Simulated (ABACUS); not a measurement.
## TiRh under changes of volume

One of the cells (14.955 Å³/atom); the others are scaled copies at fixed shape and fractional positions:

```
Rh Ti
1.0
     2.98800    0.00000    0.00000
     0.00000    2.98800    0.00000
     0.00000    0.00000    3.35000
Rh Ti
1 1
Direct
  0.00000 0.00000 0.00000
  0.50000 0.50000 0.50000
```

| Property | Result |
| --- | --- |
| Program | ABACUS 3.10.1 |
| Functional | PBE |
| Potentials or basis | PseudoDojo NC SR 0.4.1 PBE standard |
| Cutoff | 1211 eV |
| Density cutoff | 4844 eV |
| Basis | plane waves |
| k mesh | 9 × 9 × 8 |
| Occupations | fermi-dirac, width 0.05 eV |
| Spin | no spin polarisation |

| volume (Å³/atom) | energy over the lowest point (meV/atom) | pressure (GPa) |
| --- | --- | --- |
| 14.057 | ? | ? |
| 14.356 | 18.17 | 9.3 |
| 14.656 | 5.07 | 4.8 |
| 14.955 | 0.00 | 0.7 |
| 15.254 | 2.13 | -2.9 |
| 15.553 | 10.73 | -6.2 |
| 15.852 | 25.13 | -9.1 |

Problem. What does the run at 14.057 Å³/atom give?

Solution. Energy over the lowest point 40.19 meV/atom; pressure 14.4 GPa.

Worked out: A Birch-Murnaghan fit of order 3 (a polynomial in V^(-2/3)) to the other rows has its minimum at 15.01 Å³/atom with B0 = V·E''(V) = 189 GPa and B' = 4.3 at fixed shape and positions, which overstates the stiffness. It gives 40.15 meV/atom at 14.057 Å³/atom, against the run's 40.19, and -dE/dV = 14.3 GPa, against 14.4.

Energies are extrapolated to zero smearing.

Time and hardware: 7 timed runs behind this (PBE equation of state; inputs of 2 atoms) took 23 to 24 s of wall time each (median 24 s), on 4 MPI ranks of Intel Xeon Platinum 8259CL (Skylake/Cascade Lake). Launch command: `OMP_NUM_THREADS=1 mpirun -np 4 abacus > log`. The hosts were shared, so the times are rough.
